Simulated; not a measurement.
ZnSe2 (Pa-3) under several functionals

Plane-wave DFT with scalar-relativistic PAW potentials. The same structure was relaxed (cell and atoms, symmetry kept) in separate runs at each level. Whether it is the stable form of this composition wasn't checked. No spin polarisation.

```csv
level,cutoff (eV),k mesh,V (Å³/atom),a (Å),gap (eV)
LDA,420,6×6×6,19.613,6.174,0.65
PBEsol,420,4×4×4,20.240,6.239,0.72
r2SCAN,500,4×4×4,20.907,6.307,1.18
```

Q: Where does PBE (420 eV, k mesh 4×4×4) fall?

A: V (Å³/atom) 21.479, a (Å) 6.364, gap (eV) 0.81. Its volume is the largest of the set. The usual order of volumes, LDA < PBEsol < PBE, holds here (19.613, 20.240, 21.479 Å³/atom). As a rule LDA overbinds; PBEsol, built on the gradient expansion of slowly varying densities, lies between LDA and PBE; PBE's stronger gradient term for exchange weakens bonds. r2SCAN lies 2.7 % under PBE in volume. Each gap belongs to its own cell, so it mixes the functional's effect with that of the volume; gaps are the least found on the k mesh or on a band path.

Time and hardware: 4 timed runs behind this (inputs of 12 atoms) needed 14 s to 1.7 min of wall time each, on 2 to 4 threads of various Arm Neoverse and Intel Xeon processors. The hosts were shared, so the times are rough. The program was a development build.
